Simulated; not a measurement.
Li₂WO₄: reading a single point

```xyz
14
Lattice="4.9093 2.9971 0.0000 4.9093 -2.9971 0.0000 0.0509 0.0000 -5.0274" Properties=species:S:1:pos:R:3 pbc="T T T"
Li    7.8835   -0.8811   -3.7906
Li    2.0115   -0.8811   -3.7504
Li    1.9861    0.8811   -1.2367
Li    7.8581    0.8811   -1.2770
O     6.1941   -2.1459   -4.4135
O     3.7009   -2.1459   -3.1275
O     3.6755    2.1459   -0.6138
O     6.1687    2.1459   -1.8998
W     4.9475   -1.0288   -3.7705
W     4.9221    1.0288   -1.2568
O     3.8842    0.6006   -2.8078
O     6.0108    0.6006   -4.7333
O     5.9854   -0.6006   -2.2196
O     3.8588   -0.6006   -0.2941
```

Level: r2SCAN, no spin polarisation; 500 eV; 4×4×4 Γ-centred mesh; fermi-dirac occupations (width 0.0247 eV); the program, fixed geometry.

Question: Which atom feels the largest force, and which way?

Answer: The largest is on O7 (and as large on other atoms): 0.34 eV/Å, components (0.14, -0.31, -0.05). It makes 26° with the line to a nearest neighbour, W10 at 1.79 Å, pointing towards it.

Question: Metal or insulator? Give the gap.

Answer: The gap is 4.10 eV, indirect (the least direct gap found is 4.25 eV).

Question: Which element gives electrons and which takes them?

Answer: Bader charges in e: Li +0.91, W +3.08, O -1.27 to -1.19. In the mean W gives up most and O takes most.

Question: What is the formation energy?

Answer: -2.41 eV an atom against the elements' usual phases (free molecules for gases, crystals otherwise, with no correction for O₂ or N₂), so it is bound against them; other compounds may still compete. Relaxing would lower it.

Question: Is the cell too large or too small?

Answer: The pressure is -4.0 GPa (compression positive), so with the atoms held at these fractions the cell would first shrink.

Origin: a database entry at a rescaled volume. Caveats: no spin-orbit coupling, which can shift this gap by tenths of an eV.

The run behind this (14 atoms in its input) needed 4.7 min of wall time on one thread (processor not recorded). The program was a development build.
